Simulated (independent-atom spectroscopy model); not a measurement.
Simulated for a thin foil from relativistic binary-encounter-Bethe cross sections with tabulated yields, Coster-Kronig feeding and branching; no absorption or detector response. Only a fixed set of main lines is modelled (Kα, Kβ; from Sc Lℓ, Lη, Lα, Lβ1-4,6,15, Lγ1-3; from Gd Mα and Mβ, which are rough), and Siegbahn partners within 80 eV are merged at their weighted mean. Lines under 0.5 % are left out. Conditions: 120 keV beam, spectrum up to 10 keV.

Q: Which composition gives this spectrum?

```tsv
energy (keV)	relative intensity
0.884	1.5
0.907	0.54
0.957	2.7
0.984	1.1
1.012	26.9
1.035	10.5
1.098	52.5
1.107	1.4
1.125	23.9
1.193	2.9
2.307	100.0
2.464	6.2
8.631	22.8
9.243	43.5
9.572	3.1
```

In this model the signal per atom, relative to the largest, is 1.00 for the peak at 1.012, 0.975 for the peak at 1.098, 0.928 for the peak at 2.307.

A. ZnGa₂S₄
B. Zn₂Ga₂S₅
C. Zn₂Ga₂S₃
D. Zn₂Ga₃S₅

A: A. Assignments: 0.884 Zn Lℓ, 0.907 Zn Lη, 0.957 Ga Lℓ, 0.984 Ga Lη, 1.012 Zn Lα1,2, 1.035 Zn Lβ1, 1.098 Ga Lα1,2, 1.107 Zn Lβ3,4, 1.125 Ga Lβ1, 1.193 Ga Lβ3,4, 2.307 S Kα1,2, 2.464 S Kβ1,3, 8.631 Zn Kα1,2, 9.243 Ga Kα1,2, 9.572 Zn Kβ1,3. Intensity over signal per atom gives Zn 26.9/1.00 ≈ 27, Ga 52.5/0.975 ≈ 54, S 100.0/0.928 ≈ 110, in the ratio 1 : 2 : 4.
